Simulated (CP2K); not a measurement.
The system is NbRh.

```xyz
2
Lattice="2.8420 0.0000 0.0000 0.0000 2.8420 0.0000 0.0000 0.0000 3.8090" Properties=species:S:1:pos:R:3 pbc="T T T"
Rh    1.4210    1.4210    1.9045
Nb    0.0000    0.0000    0.0000
```

Program: CP2K 2026.2. Alike in all runs: task band structure; no spin polarisation; cell as given; k mesh 9 × 9 × 7; smearing fermi-dirac 0.0259 eV.

Question: Order these runs on this cell by their pressure, lowest first.
A. level r2SCAN; potentials or basis POTENTIAL_UZH Rh GTH-SCAN-q17, Nb GTH-SCAN-q13; TZVP-MOLOPT-SCAN-GTH basis; EPS_DEFAULT 1.0E-10; NGRIDS 5; points a segment of the path (NPOINTS) 10; bands added on the path 4; CUTOFF of the grids 675 Ry
B. level PBEsol; potentials or basis POTENTIAL_UZH Rh GTH-PBE-q17, Nb GTH-PBE-q13; TZVP-MOLOPT-PBE-GTH basis; EPS_DEFAULT 1.0E-9; NGRIDS 4; points a segment of the path (NPOINTS) 8; bands added on the path 4; CUTOFF of the grids 450 Ry
C. level LDA; potentials or basis GTH_POTENTIALS Rh GTH-PADE-q17, Nb GTH-PADE-q13; TZVP-MOLOPT-PBE-GTH basis; EPS_DEFAULT 1.0E-9; NGRIDS 5; points a segment of the path (NPOINTS) 6; bands added on the path 2; CUTOFF of the grids 450 Ry

Answer: C (-5.8 GPa), B (1.3 GPa), A (9.4 GPa).

Caveats: the basis of atomic orbitals isn't converged, which shifts pressures, moduli and gaps; the potentials were made for another functional, which shifts forces and pressure (some runs).

Runs at the PBE level aren't shown here.

Wall time of the runs with 2 atoms in the input: PBEsol band structure, 88 s; LDA band structure, 95 s; r2SCAN band structure, 4 min. They ran on one thread of Intel Xeon Platinum 8488C (Sapphire Rapids). Launch command: `OMP_NUM_THREADS=1 cp2k.psmp -i nbrh_bands.inp -o nbrh_bands.out`. This isn't a like-for-like benchmark. The hosts were shared, so the times are rough.
